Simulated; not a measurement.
**Ta₂O₅ (Cmmm): gap against strain (uniaxial along z, other directions held)**

Ta₂O₅ (Cmmm) from a database structure, relaxed with r2SCAN, then strained (uniaxial along z, other directions held; changes of length per length, axes as in the cell below) with the atoms relaxed again within the symmetry that is left. The symmetry is Cmmm (No. 65, orthorhombic); conventional cell a = 3.838 Å, b = 13.034 Å, c = 3.858 Å, 13.78 Å³ an atom. Ta has 6 O at 1.90–2.21 Å; O has 2 Ta at 1.93 Å; O has 3 Ta at 1.99–2.21 Å; O has 2 Ta at 1.90 Å. Calculated for a static, non-magnetic cell.

```
CELL_PARAMETERS angstrom
3.83784 0.00000 -0.02990
0.00000 3.85785 0.00000
-1.86810 0.00000 6.53166
ATOMIC_POSITIONS crystal
Ta 0.64572 0.00000 0.79143
Ta 0.35428 0.00000 0.20857
O 0.64949 0.50000 0.79895
O 0.35051 0.50000 0.20105
O 0.18511 0.00000 0.87021
O 0.81489 0.00000 0.12979
O 0.50000 0.00000 0.50000
```

Gaps are the least over each mesh (PBE 8×6×8, r2SCAN 8×6×8, HSE06 4×4×4 when unstrained) and the special points, which keep their unstrained names; stress is the change from the unstrained cell, compression positive.

```tsv
strain (%)	gap, PBE (eV)	gap, r2SCAN (eV)	gap, HSE06 (eV)	edges, HSE06	stress along the strain, r2SCAN (GPa)	energy rise, r2SCAN (meV/atom)
-3.0	2.219	2.642	3.604	(1/2, 1/2, 1/2) → Y	+13.36	16.8
-2.0	2.236	2.658	3.621	(1/2, 1/2, 1/2) → Y	+8.66	7.3
0.0	2.266	2.685	3.651	(-1/2, -1/2, 0.495) → Y	0.00	0.0
+1.0	2.278	2.695	3.663	(1/2, 1/2, 0) → Y	-3.92	1.7
+2.0	2.287	2.703	3.671	(-1/2, -1/2, -0.005) → Y	-7.56	6.7
+3.0	2.295	2.709	3.678	(1/2, 1/2, 0) → Y	-10.84	14.6
```

Question: Estimate the row for a strain of -1.0 %.

Answer:
```tsv
strain (%)	gap, PBE (eV)	gap, r2SCAN (eV)	gap, HSE06 (eV)	edges, HSE06	stress along the strain, r2SCAN (GPa)	energy rise, r2SCAN (meV/atom)
-1.0	2.252	2.673	3.637	(1/2, 1/2, 1/2) → Y	+4.20	1.8
```

Between zero and the nearest strains the slope of the HSE06 gap against strain is +0.014 eV per percent for negative and +0.012 for positive strain.

Spin-orbit coupling is left out, which matters wherever the heavy atoms make up the band edges.

The meshes of the hybrids are coarse, so their gaps aren't converged to the digits shown.

Wall time of the runs with 7 atoms in the input: PBE single point (7 runs), 8.7 to 10 s each on 2 threads; r2SCAN single point (7 runs), 21 to 26 s each on 2 threads; HSE06 single point (7 runs), 28 to 38 s each on one NVIDIA H100 GPU, with 2 threads. They ran on 2 threads of AMD EPYC 7R13 (Zen 3), plus one NVIDIA H100 GPU for 7 of the runs. This isn't a like-for-like benchmark. The hosts were shared, and the program was a development build.
